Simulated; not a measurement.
# HgF: further runs on the relaxed cell

One table from this session's results is given with a row withheld; the runs are named, their logs left out.

Computed with an electronic-structure code (DFT r2SCAN, scalar-relativistic, plane waves, PAW, unless a step's input says otherwise).

**Starting point**

It takes space group I4/mmm (No. 139, tetragonal). The conventional cell has a = 3.671 Å, b = 3.671 Å, c = 10.971 Å, α = 90.00°, β = 90.00°, γ = 90.00°. Around Hg (site symmetry 4mm) lie 1 F at 2.14 Å. F (site symmetry 4mm) is surrounded by 1 Hg at 2.14 Å.

Coordinates:

```
CELL_PARAMETERS angstrom
-1.83549 1.83549 5.48549
1.83549 -1.83549 5.48549
1.83549 1.83549 -5.48549
ATOMIC_POSITIONS crystal
Hg 0.11552 0.11552 0.00000
Hg 0.88448 0.88448 0.00000
F 0.31099 0.31099 0.00000
F 0.68901 0.68901 0.00000
```

This cell was relaxed beforehand with the same method: volume 18.48 Å³/atom, gap on the mesh 1.85 eV.

Set-up of the first run:

Input file input.yaml:

```yaml
crystal:
  lattice:
    - [-1.8354931011, 1.8354931011, 5.4854911686]
    - [1.8354931011, -1.8354931011, 5.4854911686]
    - [1.8354931011, 1.8354931011, -5.4854911686]
  atoms:
    - { symbol: Hg, position: [0.1155237646, 0.1155237646, 0.0] }
    - { symbol: Hg, position: [0.8844762354, 0.8844762354, 0.0] }
    - { symbol: F, position: [0.3109910744, 0.3109910744, 0.0] }
    - { symbol: F, position: [0.6890089256, 0.6890089256, 0.0] }
basis:
  ecutwfc: 500
kpoints:
  mp_grid: { grid: [10, 10, 10] }
  band_path: { path: [VBM, CBM], npoints: 2 }
hamiltonian:
  xc: r2scan
scf:
  occupations: { method: gaussian, width: 0.02 }
output:
  forces: false
  stress: false
  eigenvalues: true
checkpoint:
  read: start.run
  write: ck
  compress: false
  write_wavefunctions: false
  write_every: 100000
```

Command:

```
> dft run input.yaml --threads 2 --pin off --max-ram 5120MiB --backend cpu --events-out ev --progress --plain --runs-dir out
```

Steps of the session up to this table: Seeking the band edges over the whole zone; Levels beside the edges; Point at V/V0 = 0.97; Point at V/V0 = 1.03; Volume × 0.94; The cell scaled to 1.06 of its volume.

One table of the session follows, with a row left open; its other results are not shown here.

It belongs to the step «Energy against volume». 

```
volume (Å³/atom)  energy above the lowest point (meV/atom)  pressure (GPa)  gap on the mesh (eV)
          17.372                                       8.7            2.72                  1.44
          17.926                                       2.0            1.20                  1.65
          18.481                                       0.0            0.00                  1.85
          19.035                                         ?               ?                     ?
          19.590                                       6.3           -1.69                  2.21
```

Estimate the missing values for volume (Å³/atom) = 19.035.

Worked estimate for «energy above the lowest point (meV/atom)». A straight line through the neighbours (18.481, 0.0) and (19.590, 6.3) gives 0.0 + (6.3 − 0.0) × (19.035 − 18.481) / (19.590 − 18.481) = 3.1; a parabola fitted to 3 rows on both sides gives 1.4.

**Answer.** energy above the lowest point (meV/atom): 1.7; pressure (GPa): -0.96; gap on the mesh (eV): 2.04. In «energy above the lowest point (meV/atom)» the line misses by +1.4 and the parabola by -0.3.

Cost: 7 of the runs behind this (inputs of 4 atoms) took 17 s to 1.8 min of wall time each (median 94 s), on 2 threads (processor not recorded). Among them: r2SCAN fixed-volume relaxation (4 runs), 76 to 99 s each; r2SCAN cell relaxation, 1.8 min. Each time covers all that its run computed. The program was a development build.
